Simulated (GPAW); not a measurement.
GaAs:

```
As Ga
1.0
     0.00000    2.82685    2.82685
     2.82685    0.00000    2.82685
     2.82685    2.82685    0.00000
As Ga
1 1
Direct
  0.75000 0.75000 0.75000
  0.00000 0.00000 0.00000
```

* Program: GPAW 26.7.0
* Task: relaxation of cell and atoms
* Functional: RPBE
* Dispersion: D3(BJ)
* Potentials or basis: the program's PAW data sets (release 1.2.1) made for this functional
* Cutoff: 600 eV
* Basis: pw
* k mesh: 8 × 8 × 8
* Occupations: fermi-dirac, width 0.05 eV
* Spin: no spin polarisation

At the start: pressure -4.6 GPa; volume 22.59 Å³/atom.

Task: How do energy, volume and symmetry change on relaxing?

Result: Over 4 steps the energy falls by 21.6 meV/atom and the volume is 21.19 Å³/atom (-6.2 %); space group F-43m (No. 216, to 0.05 Å).

Step by step:
```
step  energy change (eV)  largest force (eV/Å)  pressure (GPa)  volume (Å³)
   1              0.0000                0.0000           -4.65        45.18
   2             -0.0165                0.0000           -3.75        44.55
   3             -0.0431                0.0000            0.37        42.17
   4             -0.0433                0.0000           -0.02        42.37
```

Final structure:
```
CELL_PARAMETERS angstrom
0.00000 2.76701 2.76701
2.76701 0.00000 2.76701
2.76701 2.76701 0.00000
ATOMIC_POSITIONS crystal
As 0.75000 0.75000 0.75000
Ga 0.00000 0.00000 0.00000
```

Caveat: the real-space grid changes only in steps as the cell moves.

The RPBE+D3(BJ) cell relaxation behind this (2 atoms in its input) took 40 s on one thread of Arm Neoverse V1. The host was shared with other jobs.
